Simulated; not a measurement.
Computed with an electronic-structure code, DFT PBE, scalar-relativistic, plane waves, PAW.

Structure of SrCu2Ge2:

```
CELL_PARAMETERS angstrom
-2.14645 2.14645 5.14367
2.14645 -2.14645 5.14367
2.14645 2.14645 -5.14367
ATOMIC_POSITIONS crystal
Sr 0.00000 0.00000 0.00000
Cu 0.25000 0.75000 0.50000
Cu 0.75000 0.25000 0.50000
Ge 0.62722 0.62722 0.00000
Ge 0.37278 0.37278 0.00000
```

Plane waves to 420 eV, a k mesh through Γ of 12×12×12 on the computed 5-atom cell and Gaussian smearing (0.10 eV); no spin polarisation.

Levels along Γ–X–P–N–Γ–M–S | S0–Γ | X–R | G–M, in eV from the Fermi level, sorted by energy at each point. Points in fractions of the primitive reciprocal vectors: Γ (0.000 0.000 0.000), X (0.000 0.000 0.500), P (0.250 0.250 0.250), N (0.000 0.500 0.000), M (0.500 0.500 -0.500), S (0.294 0.706 -0.294), S0 (-0.294 0.294 0.294), R (-0.087 0.087 0.500), G (0.500 0.500 -0.087).
```
point k (1/Å, with 2π) band 35  band 36  band 37  band 38  band 39  band 40  band 41
    Γ             0.000    -2.32    -1.30    -1.30     0.90     1.13     1.13     2.12
    -             0.148    -2.43    -1.46    -1.30     0.33     0.69     1.83     2.57
    -             0.296    -2.48    -1.67    -1.31    -0.21     0.02     2.78     3.40
    -             0.444    -2.53    -1.79    -1.32    -0.65    -0.45     3.78     3.83
    -             0.591    -2.55    -1.85    -1.29    -1.01    -0.78     3.56     3.69
    -             0.739    -2.67    -1.89    -1.30    -1.19    -1.18     2.80     3.19
    -             0.887    -2.76    -1.91    -1.71    -1.51    -1.03     2.17     3.48
    X             1.035    -2.75    -1.99    -1.92    -1.59    -0.96     1.93     3.91
    -             1.079    -2.75    -1.99    -1.92    -1.58    -0.97     1.89     3.98
    -             1.122    -2.75    -1.99    -1.92    -1.56    -1.00     1.77     4.14
    -             1.166    -2.71    -1.99    -1.93    -1.53    -1.04     1.62     4.25
    -             1.209    -2.66    -1.98    -1.94    -1.48    -1.10     1.47     4.41
    -             1.253    -2.62    -1.98    -1.95    -1.43    -1.16     1.35     4.61
    -             1.297    -2.59    -1.97    -1.96    -1.36    -1.23     1.27     4.83
    P             1.340    -2.58    -1.97    -1.97    -1.30    -1.30     1.25     5.08
    -             1.445    -2.62    -1.94    -1.88    -1.33    -1.22     1.33     4.72
    -             1.549    -2.67    -1.91    -1.67    -1.32    -0.99     1.53     4.41
    -             1.654    -2.71    -1.95    -1.40    -1.08    -0.65     1.69     4.40
    -             1.758    -2.75    -2.03    -1.09    -0.60    -0.24     1.71     4.16
    -             1.863    -2.74    -2.09    -0.77     0.07     0.17     1.65     3.71
    -             1.968    -2.72    -2.12    -0.52     0.51     0.83     1.59     3.25
    N             2.072    -2.71    -2.13    -0.41     0.65     1.33     1.55     2.68
    -             2.185    -2.71    -2.12    -0.40     0.29     1.18     1.91     2.78
    -             2.299    -2.70    -2.10    -0.41    -0.17     0.90     2.21     3.05
    -             2.412    -2.70    -2.11    -0.51    -0.42     0.73     2.19     2.91
    -             2.525    -2.42    -2.20    -0.73    -0.36     0.75     2.01     2.83
    -             2.639    -2.34    -1.91    -1.00    -0.03     0.90     1.75     2.75
    -             2.752    -2.37    -1.49    -1.22     0.46     1.06     1.46     2.37
    Γ             2.865    -2.32    -1.30    -1.30     0.90     1.13     1.13     2.12
    -             2.952    -2.32    -1.31    -1.31     0.85     1.18     1.18     2.24
    -             3.040    -2.09    -1.34    -1.34     0.75     1.34     1.34     2.53
    -             3.127    -1.69    -1.37    -1.37     0.64     1.59     1.59     2.27
    -             3.214    -1.39    -1.39    -1.15     0.54     1.89     1.89     2.03
    -             3.301    -1.41    -1.41    -0.48     0.48     1.86     2.19     2.19
    -             3.389    -1.42    -1.42     0.24     0.44     1.77     2.43     2.43
    M             3.476    -1.42    -1.42     0.43     0.72     1.81     1.84     2.53
    -             3.562    -1.62    -1.38     0.58     0.72     1.67     1.97     2.53
    -             3.649    -2.03    -1.27     0.68     0.89     1.31     2.36     2.55
    -             3.735    -2.41    -1.13     0.61     0.86     1.16     2.57     2.74
    -             3.821    -2.63    -0.98     0.38     0.45     1.45     2.55     2.91
    -             3.908    -2.72    -0.84    -0.09     0.20     1.75     2.42     3.03
    -             3.994    -2.80    -0.70    -0.52    -0.12     2.09     2.15     3.10
    S             4.080    -2.85    -0.90    -0.57    -0.43     1.77     2.44     2.91
   S0             4.080    -2.85    -0.90    -0.57    -0.43     1.77     2.44     2.91
    -             4.203    -2.82    -1.38    -0.81    -0.38     1.17     2.69     2.93
    -             4.326    -2.74    -1.77    -1.02    -0.15     0.58     2.58     3.17
    -             4.449    -2.63    -2.09    -1.02     0.03     0.11     2.58     2.93
    -             4.571    -2.53    -2.31    -0.78    -0.46     0.42     2.44     2.65
    -             4.694    -2.47    -2.03    -0.88    -0.30     0.74     1.97     2.69
    -             4.817    -2.39    -1.54    -1.18     0.35     1.01     1.53     2.40
    Γ             4.939    -2.32    -1.30    -1.30     0.90     1.13     1.13     2.12
    X             4.939    -2.75    -1.99    -1.92    -1.59    -0.96     1.93     3.91
    -             4.965    -2.75    -1.99    -1.91    -1.59    -0.96     1.93     3.92
    -             4.991    -2.76    -1.99    -1.90    -1.58    -0.95     1.93     3.93
    -             5.017    -2.76    -1.99    -1.88    -1.57    -0.93     1.93     3.96
    -             5.043    -2.76    -1.99    -1.85    -1.55    -0.90     1.93     3.99
    -             5.068    -2.76    -1.98    -1.81    -1.52    -0.86     1.92     4.01
    -             5.094    -2.76    -1.98    -1.76    -1.49    -0.81     1.92     4.00
    R             5.120    -2.76    -1.98    -1.70    -1.44    -0.76     1.92     3.98
    G             5.120    -2.76    -1.98    -1.70    -1.44    -0.76     1.92     3.98
    -             5.242    -2.77    -1.97    -1.30    -1.14    -0.43     1.93     3.90
    -             5.364    -2.77    -1.94    -0.70    -0.70     0.01     2.01     3.50
    -             5.486    -2.64    -1.91    -0.19     0.01     0.54     2.24     3.08
    -             5.608    -2.34    -1.85     0.29     0.67     1.12     2.37     2.68
    -             5.730    -1.96    -1.75     0.61     1.19     1.48     1.73     2.56
    -             5.852    -1.59    -1.56     0.71     0.75     1.59     2.08     2.28
    M             5.974    -1.42    -1.42     0.43     0.72     1.81     1.84     2.53
```

Cost: 1 run of about 4 core-minutes, on AMD EPYC 7R43 (Zen 3) (shared hosts).